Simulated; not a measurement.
A first try at a convergence test of the plane-wave cutoff of Cu₃Sn, space group Fm-3m, using the program, Python API.

Input file `cu3sn.cif`:
```cif
data_Cu3Sn
_cell_length_a 4.360056
_cell_length_b 4.360056
_cell_length_c 4.360056
_cell_angle_alpha 60.00000
_cell_angle_beta 60.00000
_cell_angle_gamma 60.00000
_symmetry_space_group_name_H-M 'P 1'
_symmetry_Int_Tables_number 1
loop_
_symmetry_equiv_pos_as_xyz
'x, y, z'
loop_
_atom_site_label
_atom_site_type_symbol
_atom_site_fract_x
_atom_site_fract_y
_atom_site_fract_z
Cu1 Cu    0.500000    0.500000    0.500000
Cu2 Cu    0.750000    0.750000    0.750000
Cu3 Cu    0.250000    0.250000    0.250000
Sn4 Sn    0.000000    0.000000    0.000000
```

Script `ecut_cu3sn.py`:
```python
# -*- coding: utf-8 -*-
"""Convergence of Cu3Sn with the plane-wave cutoff."""

import dft
from ase.io import read
from tabulate import tabulate

atoms = read("cu3sn.cif")
crystal = dft.Crystal.from_ase(atoms)

job = (
    crystal.calculation()
    .functional("PBE")
    .kpoints(4.5, 4, 4)
    .occupations("fermi_dirac", width=0.1)
    .stress()
)

rows = []
for value in [300, 375, 450, 525, 600]:
    report = job.basis(value).run(threads=1).report
    rows.append((value, report["free_energy_ev"] / len(report["lattice"]["sites"]), report["n_iterations"], sum(report["stress_gpa"][i][i] for i in range(3)) / 3, report["n_pw"]))

print(tabulate(rows, headers=["cutoff (eV)", "F/atom (eV)", "iterations", "P (GPa)", "plane waves"], floatfmt=".4f", tablefmt="simple"))

# differences from the last row
for row in rows[:-1]:
    shift = 1000 * (row[1] - rows[-1][1])
    print(f"{row[0]}: {shift:+.2f} meV/atom" + ("  (within 1 meV)" if abs(shift) < 1 else ""))
```

```console
$ python ecut_cu3sn.py
Traceback (most recent call last):
  File "ecut_cu3sn.py", line 14, in <module>
    .kpoints(4.5, 4, 4)
     ~~~~~~~^^^^^^^^^^^
  ...
dft.errors.InputError: .kpoints: mesh[0] is a whole number (an int, never a float), got 4.5
```
(Library frames cut from the traceback.)

What is wrong, and how is it mended?

The fault: a mesh division isn't a whole number. Mended:

Script `ecut_cu3sn.py`:
```python
# -*- coding: utf-8 -*-
"""Convergence of Cu3Sn with the plane-wave cutoff."""

import dft
from ase.io import read
from tabulate import tabulate

atoms = read("cu3sn.cif")
crystal = dft.Crystal.from_ase(atoms)

job = (
    crystal.calculation()
    .functional("PBE")
    .kpoints(6)
    .occupations("fermi_dirac", width=0.1)
    .stress()
)

rows = []
for value in [300, 375, 450, 525, 600]:
    report = job.basis(value).run(threads=1).report
    rows.append((value, report["free_energy_ev"] / len(report["lattice"]["sites"]), report["n_iterations"], sum(report["stress_gpa"][i][i] for i in range(3)) / 3, report["n_pw"]))

print(tabulate(rows, headers=["cutoff (eV)", "F/atom (eV)", "iterations", "P (GPa)", "plane waves"], floatfmt=".4f", tablefmt="simple"))

# differences from the last row
for row in rows[:-1]:
    shift = 1000 * (row[1] - rows[-1][1])
    print(f"{row[0]}: {shift:+.2f} meV/atom" + ("  (within 1 meV)" if abs(shift) < 1 else ""))
```

After the fix:

Output of `python ecut_cu3sn.py`:
```text
DeckWarning: basis.ecutwfc = 300 eV is below the records' recommended 420 eV, and the density's cutoff is lower with it unless basis.ecutrho_ratio is high enough to keep the records' density cutoff: compare with a run at a higher cutoff
DeckWarning: basis.ecutwfc = 375 eV is below the records' recommended 420 eV, and the density's cutoff is lower with it unless basis.ecutrho_ratio is high enough to keep the records' density cutoff: compare with a run at a higher cutoff
  cutoff (eV)    F/atom (eV)    iterations    P (GPa)    plane waves
-------------  -------------  ------------  ---------  -------------
          300     -6474.6635             7     1.1442            701
          375     -6474.8649             6     0.1227            941
          450     -6474.8681             6     0.0426           1243
          525     -6474.8696             6     0.0210           1639
          600     -6474.8698             6     0.0180           1917
300: +206.37 meV/atom
375: +4.96 meV/atom
450: +1.71 meV/atom
525: +0.19 meV/atom  (within 1 meV)
```
(Warnings from the package without file and line.)

Caveats:
- Spin is left out of this run.
- For a metal this k-point mesh is coarse: on a finer one energies can move by several to tens of meV an atom and pressures by half a GPa or more, differences at one mesh by less.
- Pressure is positive in compression.
- This cell is a computed structure, which may not be the phase found in nature.
- Shifts are counted from the last row, which is itself no proven limit.
- It ran for 13 s on 1 thread of Arm Neoverse V1, with other jobs on the host, peak memory 0.5 GiB.

(A comment or docstring line of the script was reworded after the run, the code is as it ran; lines on the test bed's own set-up are left out of the output.)
